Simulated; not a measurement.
Runs of the program on ScAs. The structure is cubic, space group Fm-3m (No. 225). Conventional cell: a = 5.464 Å, b = 5.464 Å, c = 5.464 Å, α = 90.00°, β = 90.00°, γ = 90.00°. Around As (site symmetry m-3m) lie 6 Sc at 2.73 Å. Sc (site symmetry m-3m) is surrounded by 6 As at 2.73 Å.

| task | level | cell | cutoff (eV) | smearing | gap on the mesh (eV) | pressure (GPa) | relaxed volume (Å³/atom) |
| --- | --- | --- | --- | --- | --- | --- | --- |
| single point | PBE | as given | 234 | gaussian 0.026 eV | none | 1.0 | - |
| relaxation of cell and atoms | PBEsol | relaxed | - | fermi-dirac 0.05 eV | - | 0.0 | 19.81 |
| single point | PBE | as given | 234 | gaussian 0.014 eV | none | 1.0 | - |
| relaxation of cell and atoms | revPBE+D3(BJ) | relaxed | - | fermi-dirac 0.05 eV | - | 0.0 | (a) |
| relaxation of cell and atoms | LDA | relaxed | - | fermi-dirac 0.05 eV | - | 0.0 | 19.20 |
| single point | PBE | as given | 234 | gaussian 0.017 eV | none | 1.0 | - |

Alike in all rows: potentials or basis all-electron LAPW, scalar-relativistic; no spin polarisation; k mesh 8 × 8 × 8; basis error allowed 0.001 eV/atom.

Q: Fill in the values left out.

A: (a) 19.44.

A k mesh can miss the band edges, and the runs leave out spin-orbit coupling on As.

A gap of «none» marks a metal or a gap under the smearing width.

The runs don't all hold the same shells in valence.

Wall times with 2 atoms in the input: PBE single point (3 runs), 4.7 to 4.8 s each; revPBE+D3(BJ) cell relaxation, 16 s; PBEsol cell relaxation, 18 s; LDA cell relaxation, 18 s. They ran on one thread of Arm Neoverse V2. The times give a sense of scale, and aren't a controlled comparison. The hosts were shared, so the times are rough. The program was a development build.
